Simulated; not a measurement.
# CuTe: LAPW beside PAW, part 2 of 2

The same cell of CuTe is computed with LAPW, all electrons, PAW on the default files and datasets made for this crystal, to set the results side by side.

DFT PBE; a database cell (COD). «Crystal datasets» are all-electron PAW datasets made for this crystal. The steps go on from the part before.

### Step 4. Datasets made for this crystal

The input, input.yaml:

```yaml
crystal:
  lattice:
    - [3.1, 0.0, 0.0]
    - [0.0, 4.02, 0.0]
    - [0.0, 0.0, 6.86]
  atoms:
    - { symbol: Cu, position: [0.0, 0.5, 0.449] }
    - { symbol: Cu, position: [0.5, 0.0, 0.551] }
    - { symbol: Te, position: [0.0, 0.0, 0.223] }
    - { symbol: Te, position: [0.5, 0.5, 0.777] }
kpoints:
  mp_grid: { grid: [11, 8, 5] }
  band_path:
    path:
      - [0.0, 0.0, 0.0]
      - [0.5, 0.0, 0.0]
      - [0.5, 0.5, 0.0]
      - [0.0, 0.5, 0.0]
      - [0.0, 0.0, 0.0]
      - [0.0, 0.0, 0.5]
      - [0.5, 0.0, 0.5]
      - [0.5, 0.5, 0.5]
      - [0.0, 0.5, 0.5]
    npoints: 8
scf:
  occupations: { method: fermi_dirac, width: 0.05 }
hamiltonian:
  xc: pbe
  pseudopotentials: { kind: all_electron, datasets: crystal }
output:
  forces: true
  stress: true
  eigenvalues: true
  efg: { contact_densities: true }
```

What it wrote:

```text
hamiltonian.pseudopotentials.datasets: crystal makes datasets for this crystal and solves the spheres of its atoms anew in each pass: cutoff 260.0 eV, the density's 1040.0 eV; for an error of 0.50 meV an atom under PBE, 2.0 meV for the cell; an energy difference from a run of another recipe may be off by several times the error for the cell, under r2SCAN by more, where some 0.1 meV an atom stays at smaller errors; Cu in spheres of 1.312 Å, 11 of its electrons in bands, 8 on its site; Te in spheres of 1.217 Å, 6 of its electrons in bands, 10 on its site; only band paths and densities of states list, in semicore columns, the levels of the semicore shells that are solved separately: 3s of Cu, 3p of Cu, 4d of Te
Te: output.efg is read without spin–orbit coupling, which moves field gradients at and beside such atoms by some per cent and up to a factor of two; PAW files take it under magnetization.noncollinear and magnetization.spin_orbit
Engine: dft
Pseudopotentials: kind: all_electron
Pseudopotential: Cu, paw, valence charge 19, recommended cutoff 260 eV (normal), Koelling and Harmon's equation, gaussian nucleus
Pseudopotential: Te, paw, valence charge 16, recommended cutoff 260 eV (normal), Koelling and Harmon's equation, gaussian nucleus
Functional definition: PBE
  parameter kappa = 0.804
  parameter beta = 0.06672455060314922
  exchange = pbe_x(kappa = kappa, mu = beta*pi^2/3)
  correlation = pbe_c(beta = beta)
Crystal: 4 atoms, lattice volume = 85.489 Å³
Basis set: ecut = 260 eV, 809 PW (Γ), exchange–correlation on 36×48×80 points (8 copies of the dense FFT grid, shifted against one another)
Bands: 21, of which v1, the nominal top of the filled ones, is band 17 counted from 1 (16 counted from 0)
Symmetry: 8 space group operations
Space group: Pmmn (ITA 59), of the structure as read, at distance tolerance 4.4e-5 Å
k-points: 90 of 440
Non-local potential: Cu, projectors of the file, l = 0: 1, l = 1: 1, l = 2: 2
Non-local potential: Te, projectors of the file, l = 0: 1, l = 1: 1
PAW form: soft (Blöchl's): semilocal exchange-correlation on the pseudo side does not see the compensation charge
PAW one-centre angular grid: Cu, 590 points (default); XC on its mesh's 1911 points in the sphere
PAW one-centre angular grid: Te, 110 points (default); XC on its mesh's 1815 points in the sphere
Initial density: superposition of atomic densities (neutral atoms: chi_scale 0, normalization atom)
Initial wavefunctions: pseudopotential atomic-orbital guess
Functional: x = pbe(κ = 0.804, μ = 0.2195149727645171), c = pbe(β = 0.06672455060314922)
iter 1 solved again at ethr=3.62e-2 eV; its pass at ethr=1.00e-1 eV (dr2=1.23e1 eV) is discarded
SCF iter   1: F=—  HF=-459838.894021 eV  |F-HF|=—  |Δ(HF+E_count)|=         —  Δρ=9.75e-2  dr2=7.99e0  ethr=3.62e-2  ⟨swp⟩=3.7  Hψ=11378  notcnv=0
preconditioner: auto → Kerker (q_TF=auto, 2.340 Å⁻¹)  [metal: Δε(μ)=0.023 eV  Ē_g=6.658 eV  σ=0.050 eV  W_gap=0.12  n_scr=16 (ndim 8)  ℏωp=23.4 eV  f_vac=0.000  D(μ)=1.90/eV (n_scr^D=10)]
SCF iter   2: F=—  HF=-459839.624019 eV  |F-HF|=—  |Δ(HF+E_count)|=   7.30e-1  Δρ=4.45e-2  dr2=2.74e0  ethr=2.35e-2  ⟨swp⟩=3.5  Hψ=5457  notcnv=0  defer=5
SCF iter   3: F=—  HF=-459837.545452 eV  |F-HF|=—  |Δ(HF+E_count)|=    2.08e0  Δρ=2.32e-2  dr2=4.29e-1  ethr=8.07e-3  ⟨swp⟩=3.0  Hψ=5235  notcnv=0  defer=1
SCF iter   4: F=—  HF=-459837.407630 eV  |F-HF|=—  |Δ(HF+E_count)|=   1.38e-1  Δρ=6.04e-3  dr2=4.48e-2  ethr=1.26e-3  ⟨swp⟩=2.3  Hψ=3803  notcnv=0  defer=1
SCF iter   5: F=—  HF=-459837.412326 eV  |F-HF|=—  |Δ(HF+E_count)|=   4.70e-3  Δρ=4.48e-3  dr2=3.00e-2  ethr=1.32e-4  ⟨swp⟩=3.2  Hψ=5708  notcnv=0  defer=4
SCF iter   6: F=—  HF=-459837.412938 eV  |F-HF|=—  |Δ(HF+E_count)|=   6.13e-4  Δρ=2.24e-3  dr2=9.28e-3  ethr=8.82e-5  ⟨swp⟩=2.1  Hψ=3682  notcnv=0  defer=2
iter 7 solved again at ethr=9.49e-7 eV; its pass at ethr=2.73e-5 eV (dr2=3.22e-4 eV) is discarded
SCF iter   7: F=—  HF=-459837.414892 eV  |F-HF|=—  |Δ(HF+E_count)|=   1.95e-3  Δρ=3.36e-4  dr2=2.89e-4  ethr=9.49e-7  ⟨swp⟩=2.9  Hψ=8321  notcnv=0  defer=1
eigensolver tolerance schedule: the retry pair's looser diagonalisation over-reported the residual by 0.12 of it (diagonalisation noise at 0.12 of the residual, at the tolerance the schedule requests for it); recorded, not acted on — ethr = c·dr2/N_el stays at c = 1.0e-1
SCF iter   8: F=—  HF=-459837.414993 eV  |F-HF|=—  |Δ(HF+E_count)|=   1.01e-4  Δρ=5.55e-4  dr2=2.49e-4  ethr=8.49e-7  ⟨swp⟩=3.1  Hψ=4664  notcnv=0  defer=1
SCF iter   9: F=—  HF=-459837.414922 eV  |F-HF|=—  |Δ(HF+E_count)|=   7.09e-5  Δρ=2.02e-4  dr2=3.48e-5  ethr=7.33e-7  ⟨swp⟩=2.3  Hψ=3481  notcnv=0
SCF iter  10: F=—  HF=-459837.414919 eV  |F-HF|=—  |Δ(HF+E_count)|=   3.20e-6  Δρ=3.43e-5  dr2=1.60e-6  ethr=1.02e-7  ⟨swp⟩=3.0  Hψ=4357  notcnv=0
SCF iter  11: F=-459837.414919 eV  HF=-459837.414919 eV  |F-HF|=3.67e-8  |Δ(HF+E_count)|=   3.26e-8  Δρ=4.67e-6  dr2=3.97e-8  ethr=4.71e-9  ⟨swp⟩=3.0  Hψ=4680  notcnv=0
SCF 1 converged in 11 iterations: F = -459837.414916 eV  dr2 = 3.97e-8
  Residual-converged pass: ⟨swp⟩=4.0  Hψ=6149  notcnv=0  max |occ|·‖R‖ = 6.6e-6 eV (tolerance 6.7e-6 eV)  dr2=4.06e-8  dr2_onsite=2.69e-8  max |Δocc| = 6.9e-10
NSCF: frozen V_eff on 65 k-points
SCF converged after 11 iterations
Free energy (F): -459837.414916 eV
Harris-Foulkes:  -459837.414916 eV  (|F-HF|=3.67e-8)
Internal energy: -459837.404716 eV  (E = F + TS)
E sigma→0 (E₀):  -459837.409816 eV
Entropy (-TS):   -0.010200 eV (-2.550 meV/atom)
Past the cutoff: the bands carry plane waves up to 1.75 times it, of which those up to 1.5 times it add -0.000519 eV an atom, each by itself; the spheres take 0.000262 eV an atom off the energy for waves past 1.75 times it
By the cutoff:   a pressure is off by up to 0.007 GPa (1.2 times the spheres' own share and the shells' term, over an atom's volume, and 0.004 GPa: a bound that held against runs at twice the plane waves)
Past the cutoffs: a stress includes 0.0040 GPa for waves and charges beyond them, in addition to the slope of what the spheres take
In the spheres:  the bands' charges fall short by 3.5e-7 e at most (sound up to 1e-3), those of shells solved beside the bands by 6.4e-7 e (sound up to 5e-4)
Fermi energy:    13.509573 eV
--- Per-component energies (eV) ---
  The terms above E_closure are by the made datasets' own strengths, without shells solved beside the bands.
--- Forces (eV/Å), atoms counted from 1 ---
  atom   1  Cu     0.00000000     0.00000000     0.22279904
  atom   2  Cu     0.00000000     0.00000000    -0.22279904
  atom   3  Te     0.00000000     0.00000000    -0.52036308
  atom   4  Te     0.00000000     0.00000000     0.52036308
  max |Σ_I F_I| component: 0.00e0 eV/Å
--- Stress (GPa, compression-positive) ---
        5.588136       0.000000       0.000000
        0.000000       5.456608       0.000000
        0.000000       0.000000       5.718383
  P = ⅓ Tr σ = 5.5877 GPa (55.877 kbar)
  It holds what live shells' own plane waves past their cutoff add
--- PAW observables at the nuclei: V_zz in 10²¹ V/m², potentials from the cell's mean, atoms counted from 1 ---
  atom   1  Cu V_zz =    -2.055766   η = 0.1330   by run symmetry: allowed
            electrostatic potential = -3758.407006 V   contact ρ = 147627.477749 e/Å³
  atom   2  Cu V_zz =    -2.055766   η = 0.1330   by run symmetry: allowed
            electrostatic potential = -3758.407006 V   contact ρ = 147627.477749 e/Å³
  atom   3  Te V_zz =   +33.967543   η = 0.1917   by run symmetry: allowed
            electrostatic potential = -8649.939360 V   contact ρ = 1468593.988480 e/Å³
  atom   4  Te V_zz =   +33.967543   η = 0.1917   by run symmetry: allowed
            electrostatic potential = -8649.939360 V   contact ρ = 1468593.988480 e/Å³
--- Band table (eV; the first three rows and the last of 90) ---
  k-point 0: bands = ["-0.0001", "1.0999", "6.5775", "9.0496", "9.0965", "9.9940", "10.0035", "10.1489", "10.3468", "10.4450", "10.7941", "10.9727", "11.0606", "11.5009", "12.5075", "13.7729", "15.1735", "15.4273", "15.9711"]
  k-point 1: bands = ["0.0779", "0.9681", "6.8514", "8.9080", "9.0547", "10.0035", "10.0309", "10.0613", "10.4425", "10.4733", "10.7940", "10.9717", "11.1163", "11.5009", "12.0362", "13.5123", "15.5197", "15.6209", "16.1812"]
  k-point 2: bands = ["0.2846", "0.6793", "7.5065", "8.4368", "8.9971", "9.9129", "10.0035", "10.1556", "10.4385", "10.6526", "10.7939", "10.9714", "11.2376", "11.4414", "11.5009", "13.1177", "15.7289", "15.9533", "16.5112"]
  k-point 89: bands = ["3.0688", "3.0688", "7.6606", "7.6606", "9.2851", "9.2851", "9.9459", "9.9459", "10.1804", "10.1804", "10.3932", "10.3932", "11.0943", "11.0943", "11.4680", "11.4680", "12.0099", "12.0099", "16.6301"]
```

It took 44 s on 1 thread, shared host.

This run gives: pressure 5.59 GPa; no gap; largest force 0.520 eV/Å; Vzz Cu1 -2.06 (η = 0.13), Te3 34.0 (η = 0.19) (10²¹ V/m²).

```
atom  contact density (e/Å³)
 Cu1                147627.5
 Te3                 1468594
```

### Step 5. Comparison

| method | pressure (GPa) | largest force (eV/Å) | Vzz Cu1 (10²¹ V/m²) | Vzz Te3 (10²¹ V/m²) | SCF cycles, all passes |
| --- | --- | --- | --- | --- | --- |
| LAPW | 5.59 | 0.520 | – | – | 8 |
| PAW | 5.58 | 0.520 | -2.06 | 33.76 | 7 |
| crystal datasets | 5.59 | 0.520 | -2.06 | 33.97 | 11 |

### Step 6. Results

The summary covers parts 1 to 2.

| quantity | value |
| --- | --- |
| pressure | LAPW 5.59, PAW 5.58, crystal datasets 5.59 GPa |
| gap (LAPW) | none |
| largest force | LAPW 0.520, PAW 0.520, crystal datasets 0.520 eV/Å |
| Bader charges (PAW) | Cu1 +0.11, Te3 -0.11 e |

In words: At this geometry the cell is under compression of 5.6 GPa, so it would expand if let go. There is no gap at this level; the crystal is a metal here. Within 0.3 eV of the Fermi level the largest projected share is Te 5p (73 %). The projection holds only the free atom's occupied shells (Cu 4s, Cu 3d, Te 5s, Te 5p in this range). The field gradient at Te3, the largest by crystal datasets, is 33.76 by PAW and 33.97 by crystal datasets (10²¹ V/m²), within 5 %. No spin–orbit coupling: at heavy atoms the gradients can be off by tens of per cent for that reason. PAW lies less than 0.01 GPa from LAPW in pressure. The forces differ by at most 1 meV/Å in a component, on a largest force of 0.520 eV/Å. LAPW took about 2.9 times as long as PAW (2.4 min against 50 s, on a shared host and with the outputs that each input asks for). Spin-orbit coupling is left out, though the cell holds Te; in elements this heavy it can shift bands and gaps by tenths of an eV.

Hardware used for the timed runs behind this: one thread of Arm Neoverse V2 (where recorded). Some machines were shared, and the program was a development build.
